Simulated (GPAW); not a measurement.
# Hf2AlSi in GPAW: the effect of strain biaxial xy

Crystal: Hf2AlSi.

```xyz
4
Lattice="3.7511 0.0000 0.0000 0.0000 1.8523 5.0427 0.0000 -1.8523 5.0427" Properties=species:S:1:pos:R:3 pbc="T T T"
Hf    0.0000    0.0000    1.4792
Hf    1.8756    0.0000    8.6111
Si    0.0000    0.0000    4.2477
Al    1.8756    0.0000    5.8327
```

The cell comes from a database or a generator and needn't be the stable form of this composition.

Alike in all runs:

* Program: GPAW 26.7.0
* Task: single point
* Functional: PBEsol
* Potentials or basis: PAW data sets generated in the run's folder for this functional
* Cutoff: 600 eV
* Basis: pw
* k mesh: 5 × 6 × 6
* Occupations: fermi-dirac, width 0.05 eV
* Spin: no spin polarisation
* Maxiter: 150

```tsv
strain biaxial xy	pressure (GPa)	largest force (eV/Å)
-0.02	?	?
-0.01	-0.9	0.18
0	-3.5	0.08
0.01	-5.8	0.04
0.02	-8.0	0.12
0.04	-11.5	0.29
```

Q: What does the run with strain biaxial xy -0.02 give?

A: Pressure 2.0 GPa; largest force 0.29 eV/Å.

Worked out: A parabola through the other rows of the pressure, of slope -294 GPa per unit of strain biaxial xy there, extrapolates to 1.9 GPa, against the run's 2.0. A parabola through the other rows of the largest force, of slope -15.7 eV/Å per unit of strain biaxial xy there, extrapolates to 0.30 eV/Å, against the run's 0.29.

Caveats: the density grid can change from cell to cell, which puts small steps into energies and stress.

Timing: 6 timed runs behind this (PBEsol single point; inputs of 4 atoms) needed 45 to 47 s of wall time each (median 46 s), on one thread of Intel Xeon Platinum 8488C (Sapphire Rapids). The hosts were shared, so the times are rough.
